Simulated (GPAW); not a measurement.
# TiSi (Amm2) in GPAW: a series of runs

Runs on TiSi. Level: PBEsol. Tasks: single point, relaxation of cell and atoms.

Program: GPAW 26.7.0. These are calculated values, not measurements. Logs are shortened: lines on timing, memory, paths and dates and some standing lists are left out, and cuts for length are marked. The log counts tension as positive stress, the text compression.

## (1) The structure

Symmetry: Amm2, No. 38, orthorhombic system. Conventional cell: a = 3.799 Å, b = 3.613 Å, c = 4.279 Å, α = 90.00°, β = 90.00°, γ = 90.00°. Ti (site symmetry mm2) has 8 Si at 2.62 to 2.90 Å and 4 Ti at 2.80 Å as nearest neighbours. Si (site symmetry mm2) is surrounded by 8 Ti at 2.62 to 2.90 Å and 4 Si at 2.80 Å.

The cell comes from a database or a generator and needn't be the stable form of this composition.

## (2) Single point, PBEsol

run.py reads:

```python
from ase.dft.bandgap import bandgap
from ase.io import read, write
from ase.units import GPa
from gpaw import GPAW, PW, setup_paths

setup_paths.insert(0, '.')

atoms = read('TiSi.cif')

calc = GPAW(mode=PW(400),
            xc='PBEsol',
            kpts={'size': (6, 6, 5), 'gamma': True},
            occupations={'name': 'fermi-dirac', 'width': 0.05},
            nbands=31,
            maxiter=120,
            txt='gpaw.txt')
atoms.calc = calc
energy = atoms.get_potential_energy()
forces = atoms.get_forces()
stress = atoms.get_stress()
calc.write('gs.gpw')
write('result.traj', atoms)
print(f'Energy: {energy:.6f} eV')
print('Forces (eV/A):')
print(forces.round(4))
print('Stress (GPa):', (stress / GPa).round(3))
print('Fermi level:', round(calc.get_fermi_level(), 4), 'eV')
print(f'Gap: {bandgap(calc)[0]:.4f} eV, direct: {bandgap(calc, direct=True)[0]:.4f} eV')
```

TiSi.cif reads:

```cif
data_TiSi
_cell_length_a 3.79894900
_cell_length_b 3.61339400
_cell_length_c 4.27896200
_cell_angle_alpha 90.00000000
_cell_angle_beta 90.00000000
_cell_angle_gamma 90.00000000
_space_group_name_H-M_alt 'Amm2'
_space_group_name_Hall 'A 2 -2'
_space_group_IT_number 38
loop_
_space_group_symop_operation_xyz
'x,y,z'
'-x,-y,z'
'-x,y,z'
'x,-y,z'
'x,y+1/2,z+1/2'
'-x,-y+1/2,z+1/2'
'-x,y+1/2,z+1/2'
'x,-y+1/2,z+1/2'
loop_
_atom_site_label
_atom_site_type_symbol
_atom_site_symmetry_multiplicity
_atom_site_Wyckoff_symbol
_atom_site_fract_x
_atom_site_fract_y
_atom_site_fract_z
_atom_site_occupancy
Ti1 Ti 2 a 0.0000000000 0.5000000000 0.5448360000 1
Si1 Si 2 b 0.5000000000 0.5000000000 0.0566640000 1
```

Potentials or basis: PAW data sets generated in the run's folder for this functional, pw.

Command:

```bash
$ gpaw-setup -f PBEsol Si Ti
$ OMP_NUM_THREADS=1 python run.py
```

gpaw.txt:

```text
__  _  _
 | _ |_)|_||  |
 |__||  | ||/\| - 26.7.0

Input parameters:
  mode=PW(ecut=400.0),
  kpts=MonkhorstPack(size=(6, 6, 5), gamma=True),
  maxiter=120,
  nbands=31,
  occupations=Occupations(name='fermi-dirac', width=0.05),
  xc=XC(name='PBEsol')

Diagonalizing LCAO Hamiltonian
Converting LCAO to pw mode
   .--------.
  /|        |
 * |        |
 |Ti        |
 | | Si     |
 | .--------.
 |/    Si  /
 Ti-------*

Atoms  # Å, Bohr magnetons
|   | symbol |        x |        y |        z |    initial magnetic moments |
|---|--------|----------|----------|----------|-----------------------------|
| 0 |     Ti | 0.000000 | 1.806697 | 2.331333 | ( 0.0000,  0.0000,  0.0000) |
| 1 |     Ti | 0.000000 | 0.000000 | 0.191852 | ( 0.0000,  0.0000,  0.0000) |
| 2 |     Si | 1.899474 | 1.806697 | 0.242463 | ( 0.0000,  0.0000,  0.0000) |
| 3 |     Si | 1.899474 | 0.000000 | 2.381944 | ( 0.0000,  0.0000,  0.0000) |

Unit cell  # Å
| periodic |        x |        y |        z |  lengths |    angles |
|----------|----------|----------|----------|----------|-----------|
|      yes | 3.798949 | 0.000000 | 0.000000 | 3.798949 | 90.000000 |
|      yes | 0.000000 | 3.613394 | 0.000000 | 3.613394 | 90.000000 |
|      yes | 0.000000 | 0.000000 | 4.278962 | 4.278962 | 90.000000 |

Number of symmetries: 4
Symmetry operations  # r_c * U_cc + t_c -> r_c
|   | kind |            matrix            |
|---|------|------------------------------|
| 0 |  E   |  1, 0, 0,  0, 1, 0,  0, 0, 1 |
| 1 |  σ   |  1, 0, 0,  0,-1, 0,  0, 0, 1 |
| 2 |  σ   | -1, 0, 0,  0, 1, 0,  0, 0, 1 |
| 3 |  C2  | -1, 0, 0,  0,-1, 0,  0, 0, 1 |

BZ-sampling:
  Number of BZ points: 180
  Number of IBZ points: 48

  Monkhorst-Pack size: [6, 6, 5]
  Monkhorst-Pack shift: [0.08333333333333333, 0.08333333333333333, 0.0]

K-points  # in reciprocal-cell coordinates
|     |                                coordinates |     weight |
|-----|--------------------------------------------|------------|
|   0 | (  0.00000000,   0.00000000,   0.00000000) | 0.00555556 |
|   1 | (  0.00000000,   0.00000000,   0.20000000) | 0.01111111 |
|   2 | (  0.00000000,   0.00000000,   0.40000000) | 0.01111111 |
|   3 | (  0.00000000,   0.16666667,   0.00000000) | 0.01111111 |
|   4 | (  0.00000000,   0.16666667,   0.20000000) | 0.02222222 |
|   5 | (  0.00000000,   0.16666667,   0.40000000) | 0.02222222 |
|   6 | (  0.00000000,   0.33333333,   0.00000000) | 0.01111111 |
|   7 | (  0.00000000,   0.33333333,   0.20000000) | 0.02222222 |
|   8 | (  0.00000000,   0.33333333,   0.40000000) | 0.02222222 |
|   9 | (  0.00000000,   0.50000000,   0.00000000) | 0.00555556 |
| ... |                                            |            |
|  47 | (  0.50000000,   0.50000000,   0.40000000) | 0.01111111 |

Plane wave coefficients: 1088
Cutoff: 400.0 eV

Spin-components: 1 (collinear spins)
Bands:           31
Projectors:      22
Spin-degeneracy: 2
Datatype:        complex128

Parallelization:
  kpt:    1
  domain: 1
  band:   1

Density:
  Valence electrons: 32.0
  Components: 1
  Grid points: [18 18 20]
  Charge: 0.0  # |e|

Potential:
  Grid points: [18 18 20]

species:
  Ti:
    name:    Titanium
    Z:       22.0
    valence: 12
    core:    10
    charge:  0.0  # [|e|]
    compensation charges:
      type: gauss
      rc: 0.38  # [Å]
      lmax: 2
    cutoffs:
      filter: 2.23  # [Å]
      core: 1.02  # [Å]
    projectors
    | kind |    occ | energy [eV] | rcut [Å] |
    |------|--------|-------------|----------|
    |   3s |  2.000 |     -62.441 |    1.270 |
    |   4s |  2.000 |      -4.477 |    1.270 |
    |   3p |  6.000 |     -38.776 |    1.058 |
    |   4p |  0.000 |      -1.449 |    1.058 |
    |   3d |  2.000 |      -4.275 |    1.058 |
    |    d |        |      22.937 |    1.058 |

    Using partial waves for Ti as LCAO basis

  Si:
    name:    Silicon
    Z:       14.0
    valence: 4
    core:    10
    charge:  0.0  # [|e|]
    compensation charges:
      type: gauss
      rc: 0.33  # [Å]
      lmax: 2
    cutoffs:
      filter: 1.86  # [Å]
      core: 2.06  # [Å]
    projectors
    | kind |    occ | energy [eV] | rcut [Å] |
    |------|--------|-------------|----------|
    |   3s |  2.000 |     -10.768 |    1.058 |
    |   3p |  2.000 |      -4.057 |    1.058 |
    |    s |        |      16.444 |    1.058 |
    |    p |        |      23.155 |    1.058 |
    |    d |        |       0.000 |    1.058 |

    Using partial waves for Si as LCAO basis

Reference energy: -62138.888716  # eV

eigensolver:
  PPCG
  Converge bands: occupied
  niter=2

density mixing:
  MSR1-Mixer
  Pratt-step length: 0.05
  Maximum mixing coefficient: 0.75
  Old densities: 10
  SVD Regularization: 0.005
  Good broyden scale: 1.0
  Trust region scale: 1.0
  Backstep threshold: 4.0
  History deletion threshold: 6.0
  Fourier metric: weight=20.0, sigma=0.015

occupation numbers:
  Fermi-Dirac:
    width: 0.0500  # eV

poisson solver:
  ecut: 3200.0  # eV

xc functional:
  name: PBEsol with 2 nearest neighbor stencil

convergence criteria:
- Maximum [total energy] change in last 3 cyles: 0.0005 eV / valence electron
- Maximum integral of absolute [dens]ity change: 0.0001 electrons / valence electron
- Maximum integral of absolute [eigenst]ate change: 4e-08 eV^2 / valence electron
maximum number of iterations: 120

SCF iterations
|iter     | |      energy | eigst |  dens |
|---------|-|-------------|-------|-------|
|iter:   1| |  -28.444860 | +0.19 |       |
|iter:   2| |  -28.379632 | -1.92 | -1.23 |
|iter:   3| |  -28.104625 | -1.73 | -1.26 |
|iter:   4| |  -28.111907 | -3.17 | -1.88 |
|iter:   5| |  -28.116406c| -3.43 | -2.26 |
|iter:   6| |  -28.113541c| -3.94 | -2.38 |
|iter:   7| |  -28.113550c| -5.59 | -3.31 |
|iter:   8| |  -28.113528c| -6.36 | -3.37 |
|iter:   9| |  -28.113530c| -7.09 | -3.85 |
|iter:  10| |  -28.113530c| -7.77c| -4.75c|

Converged in 10 steps
Energy contributions relative to reference atoms: (reference = -62138.888716)

Energy contributions:
  Kinetic:          21.042096
  Coulomb:         -17.120123
  Zero:              0.107554
  External:          0.000000
  Xc:              -32.131333
  Entropy:          -0.023449
  Spinorbit:         0.000000
  ----------------------------
  Free energy:     -28.125255
  Extrapolated:    -28.113530

dipole moment: (-24.205289, -19.379289, -17.267592)  # |e|*Ang

Fermi level: 9.639
Eigenvalues  # (at kpt = [0.000, 0.000, 0.000])
| band index |      eig [eV] | occ [0-2] |
|------------|---------------|-----------|
|          0 |       -46.776 |     2.000 |
|        ... |               |           |
|         10 |         5.898 |     2.000 |
|         11 |         7.311 |     2.000 |
|         12 |         8.104 |     2.000 |
|         13 |         8.348 |     2.000 |
|         14 |         8.406 |     2.000 |
|         15 |         8.626 |     2.000 |
[... 8 lines left out ...]
|         24 |        14.845 |     0.000 |
|         25 |        15.693 |     0.000 |
|        ... |               |           |
|         30 |        22.074 |     0.000 |

No gap
No difference between direct/indirect transitions

Forces  # eV/Ang
|       x |       y |        z |
|---------|---------|----------|
| 0.00000 | 0.00000 |  0.03698 |  # Ti   0
| 0.00000 | 0.00000 |  0.03700 |  # Ti   1
| 0.00000 | 0.00000 | -0.03747 |  # Si   2
| 0.00000 | 0.00000 | -0.03748 |  # Si   3

Stress tensor  # eV/Ang^3
|        x |        y |        z |
|----------|----------|----------|
| 0.030935 | 0.000000 | 0.000000 |
| 0.000000 | 0.031159 | 0.000000 |
| 0.000000 | 0.000000 | 0.028125 |

# Writing to gs.gpw (mode='')
```

stdout:

```text
Energy: -28.113530 eV
Forces (eV/A):
[[ 0.      0.      0.037 ]
 [ 0.      0.      0.037 ]
 [ 0.      0.     -0.0375]
 [ 0.      0.     -0.0375]]
Stress (GPa): [4.956 4.992 4.506 0.    0.    0.   ]
Fermi level: 9.639 eV
Gap: 0.0000 eV, direct: 0.0000 eV
```

Run time: 35 s. Hardware: 1 thread of Arm Neoverse V1, shared host; peak memory 0.17 GiB.

The run converged, but some of its settings lie outside the range that counts as converged, so its numbers aren't taken as properties of the crystal.

What came out:

```yaml
Free_energy: -28.1253 eV
Pressure: -4.8 GPa
Largest_force: 0.037 eV/Å
Band_gap_on_the_k_mesh: none (metal or under the smearing width)
```

Caveat: the cutoff is short for stress and forces, so pressures can be off by a GPa or more.

## (3) Relaxation of cell and atoms, PBEsol

run.py reads:

```python
from ase import Atoms
from ase.filters import FrechetCellFilter
from ase.io import write
from ase.optimize import BFGS
from gpaw import GPAW, PW, setup_paths

setup_paths.insert(0, '.')

atoms = Atoms(['Ti', 'Si'],
              cell=[[3.798949, 0.0, 0.0],
                    [0.0, 1.806697, 2.139481],
                    [0.0, -1.806697, 2.139481]],
              scaled_positions=[[0.0, 0.044836, 0.044836],
                                [0.5, 0.556664, 0.556664]],
              pbc=True)

calc = GPAW(mode=PW(600),
            xc='PBEsol',
            kpts={'size': (6, 8, 8), 'gamma': True},
            occupations={'name': 'fermi-dirac', 'width': 0.05},
            nbands=18,
            convergence={'density': 1e-05, 'forces': 0.0001},
            maxiter=150,
            txt='gpaw.txt')
atoms.calc = calc
opt = BFGS(FrechetCellFilter(atoms), trajectory='relax.traj', logfile='-')
done = opt.run(fmax=0.02, steps=60)
calc.write('gs.gpw')
write('result.traj', atoms)
print('Converged:', done)
print('Cell:', atoms.cell.cellpar().round(4))
print('Volume:', round(atoms.get_volume(), 4))
print(atoms.get_scaled_positions().round(5))
```

Potentials or basis: PAW data sets generated in the run's folder for this functional, pw.

Command:

```bash
$ gpaw-setup -f PBEsol Si Ti
$ OMP_NUM_THREADS=1 python run.py
```

gpaw.txt:

```text
__  _  _
 | _ |_)|_||  |
 |__||  | ||/\| - 26.7.0

Input parameters:
  mode=PW(ecut=600.0),
  convergence={'density': 1e-05, 'forces': 0.0001},
  kpts=MonkhorstPack(size=(6, 8, 8), gamma=True),
  maxiter=150,
  nbands=18,
  occupations=Occupations(name='fermi-dirac', width=0.05),
  xc=XC(name='PBEsol')

Diagonalizing LCAO Hamiltonian
Converting LCAO to pw mode

           Si

       Ti

Atoms  # Å, Bohr magnetons
|   | symbol |        x |         y |        z |    initial magnetic moments |
|---|--------|----------|-----------|----------|-----------------------------|
| 0 |     Ti | 0.000000 | -0.000000 | 0.191852 | ( 0.0000,  0.0000,  0.0000) |
| 1 |     Si | 1.899474 |  0.000000 | 2.381944 | ( 0.0000,  0.0000,  0.0000) |
[... 666 lines left out ...]
No gap
No difference between direct/indirect transitions

Stress tensor  # eV/Ang^3
[... 1566 lines left out ...]
|iter:  10| |  -14.141777c| -9.98c| -6.81c|-5.48c|

Converged in 10 steps
Energy contributions relative to reference atoms: (reference = -31069.444358)

Energy contributions:
  Kinetic:          13.501369
  Coulomb:         -10.588370
  Zero:             -0.037206
  External:          0.000000
  Xc:              -17.013393
  Entropy:          -0.008354
  Spinorbit:         0.000000
  ----------------------------
  Free energy:     -14.145954
  Extrapolated:    -14.141777
[... 46 lines left out ...]
       Ti

Atoms  # Å, Bohr magnetons
|   | symbol |         x |        y |        z |    initial magnetic moments |
|---|--------|-----------|----------|----------|-----------------------------|
| 0 |     Ti | -0.000000 | 0.000000 | 0.206659 | ( 0.0000,  0.0000,  0.0000) |
| 1 |     Si |  1.904998 | 0.000000 | 2.241045 | ( 0.0000,  0.0000,  0.0000) |

Unit cell  # Å
| periodic |         x |         y |         z |  lengths |    angles |
|----------|-----------|-----------|-----------|----------|-----------|
|      yes |  3.809997 | -0.000000 | -0.000000 | 3.809997 | 83.695758 |
|      yes | -0.000000 |  1.822249 |  2.034650 | 2.731372 | 90.000000 |
|      yes | -0.000000 | -1.822249 |  2.034650 | 2.731372 | 90.000000 |

Number of symmetries: 4
Symmetry operations  # r_c * U_cc + t_c -> r_c
|   | kind |            matrix            |
|---|------|------------------------------|
| 0 |  E   |  1, 0, 0,  0, 1, 0,  0, 0, 1 |
| 1 |  σ   |  1, 0, 0,  0, 0, 1,  0, 1, 0 |
| 2 |  σ   | -1, 0, 0,  0, 1, 0,  0, 0, 1 |
| 3 |  C2  | -1, 0, 0,  0, 0, 1,  0, 1, 0 |
[... 197 lines left out ...]
Forces  # eV/Ang
|       x |        y |        z |
|---------|----------|----------|
| 0.00000 | -0.00000 | -0.00038 |  # Ti   0
| 0.00000 |  0.00000 |  0.00043 |  # Si   1

# Writing to gs.gpw (mode='')
```

stdout:

```text
Step          Energy          fmax
BFGS:    0      -14.122462        0.559650
BFGS:    1      -14.127725        0.474387
BFGS:    2      -14.135387        0.177178
BFGS:    3      -14.136525        0.183401
BFGS:    4      -14.143968        0.111161
BFGS:    5      -14.145182        0.037318
BFGS:    6      -14.145478        0.030208
BFGS:    7      -14.145562        0.028030
BFGS:    8      -14.145858        0.036604
BFGS:    9      -14.145954        0.026859
BFGS:   10      -14.145912        0.009010
Converged: True
Cell: [ 3.81    2.7314  2.7314 83.6958 90.     90.    ]
Volume: 28.2522
[[0.      0.05078 0.05078]
 [0.5     0.55072 0.55072]]
```

It took 3.1 min on 1 thread of Arm Neoverse V2, shared host; peak memory 0.26 GiB.

Results:

| Item | Value |
| --- | --- |
| Free energy | -14.1459 eV |
| Relaxed volume | 14.13 Å³/atom |
| Relaxed cell | a = 3.810 Å, b = 2.731 Å, c = 2.731 Å, α = 83.70°, β = 90.00°, γ = 90.00° |
| Space group after relaxing (to 0.05 Å) | Cmmm (No. 65) |
| Energy gained by relaxing | 12.7 meV/atom |
| Ionic steps | 11 |
| Pressure after relaxing | -0.1 GPa |
| Band gap on the k mesh | none (metal or under the smearing width) |

Step by step:
```
step  energy change (eV)  largest force (eV/Å)  pressure (GPa)  volume (Å³)
   1              0.0000                0.0329           -4.09        29.37
   2             -0.0054                0.0341           -3.07        29.13
   3             -0.0136                0.0388            0.71        28.31
   4             -0.0149                0.0399            0.86        28.26
   5             -0.0234                0.0383            1.09        28.04
   6             -0.0246                0.0348            0.31        28.17
   7             -0.0250                0.0318           -0.02        28.23
   8             -0.0251                0.0295           -0.09        28.25
   9             -0.0254                0.0162           -0.27        28.28
  10             -0.0254                0.0053           -0.23        28.28
  11             -0.0254                0.0004           -0.08        28.25
```

Final structure:
```xyz
2
Lattice="3.8100 0.0000 0.0000 0.0000 1.8222 2.0346 0.0000 -1.8222 2.0346" Properties=species:S:1:pos:R:3 pbc="T T T"
Ti    0.0000    0.0000    0.2067
Si    1.9050    0.0000    2.2410
```

Levels at points of the mesh, in eV from the Fermi level:
| k point | band 6 | band 7 | band 8 | band 9 | band 10 | band 11 |
| --- | --- | --- | --- | --- | --- | --- |
| (0.00, 0.00, 0.00) | -2.66 | -1.98 | -1.37 | 1.78 | 2.29 | 3.18 |
| (0.00, 0.50, 0.00) | -6.62 | -3.14 | -0.85 | 1.53 | 2.46 | 4.42 |
| (0.00, 0.50, 0.50) | -3.65 | -1.97 | -1.37 | -1.03 | -0.57 | 2.73 |
| (0.50, 0.00, 0.00) | -6.73 | -1.08 | 0.36 | 0.81 | 1.58 | 3.23 |
| (0.50, 0.50, 0.00) | -5.12 | -2.70 | -1.81 | 1.27 | 1.69 | 2.01 |
| (0.50, 0.50, 0.50) | -4.05 | -3.77 | -2.82 | 2.16 | 2.26 | 2.96 |

Caveat: the real-space grid changes only in steps as the cell moves.

(Part 1 of 2 ends here.)
